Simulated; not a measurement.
# Ba₂SiO₄, one structure, two calculations

Cell: a COD entry, ions relaxed with PBE at fixed cell.

Space group Pnma (No. 62); a = 7.5130, b = 5.7720, c = 10.2250 Å.

```
site  Wyckoff  site symmetry       x       y       z
 Ba1       4c            .m.  0.8398  0.7500  0.0844
 Ba5       4c            .m.  0.0097  0.7500  0.6939
  Si       4c            .m.  0.7720  0.7500  0.4210
 O13       4c            .m.  0.9902  0.7500  0.4147
 O17       4c            .m.  0.6947  0.7500  0.5732
 O21       8d              1  0.6912  0.9837  0.3506
```

One atom of each set is listed.

First run. Level of theory: DFT, PBE, plane waves and PAW, scalar-relativistic, 420 eV cutoff, Γ-centred 3×4×3 k-points, Fermi–Dirac smearing 0.02 eV.

```json
{"site": "Ba1", "V_zz (10²¹ V/m²)": "6.23", "η": "0.69"}
{"site": "Ba5", "V_zz (10²¹ V/m²)": "-9.65", "η": "0.93"}
{"site": "Si", "V_zz (10²¹ V/m²)": "0.92", "η": "0.66"}
{"site": "O13", "V_zz (10²¹ V/m²)": "3.66", "η": "0.12"}
{"site": "O17", "V_zz (10²¹ V/m²)": "3.54", "η": "0.24"}
{"site": "O21", "V_zz (10²¹ V/m²)": "3.05", "η": "0.25"}
```

Second run. The same atoms and settings, except that the functional is r2SCAN and the cutoff is 500 eV.

Problem. What does the second run give?

Solution. 

| site | V_zz | η | change of V_zz |
| --- | --- | --- | --- |
| Ba1 | 6.58 | 0.70 | +0.35 |
| Ba5 | -10.08 | 0.95 | -0.43 |
| Si | 0.93 | 0.63 | +0.01 |
| O13 | 3.60 | 0.12 | -0.06 |
| O17 | 3.62 | 0.24 | +0.08 |
| O21 | 3.09 | 0.27 | +0.04 |

The largest change of V_zz is on Ba5, from -9.65 to -10.08. In per cent, |V_zz| changes by +4 to +6 on Ba, +1 on Si, -2 to +2 on O (all sites that start above 0.5).

Without spin–orbit coupling (the program notes it for Ba) the gradients can shift by some per cent, and by up to a factor of two, as the program warns.
For the second run: The largest force is 0.5 eV/Å, so the atoms aren't at the calculated equilibrium and relaxing them would move these values.

Of two timed runs behind this (inputs of 28 atoms), the shorter needed 2 min of wall time and the longer 3.7 min, on one thread of Intel Xeon Platinum 8259CL (Skylake/Cascade Lake). Launch command: `dft run input.yaml --threads 1 --pin off --max-ram 3072MiB --backend cpu --events-out ev --progress --plain --runs-dir out`. The hosts were shared, and the program was a development build.
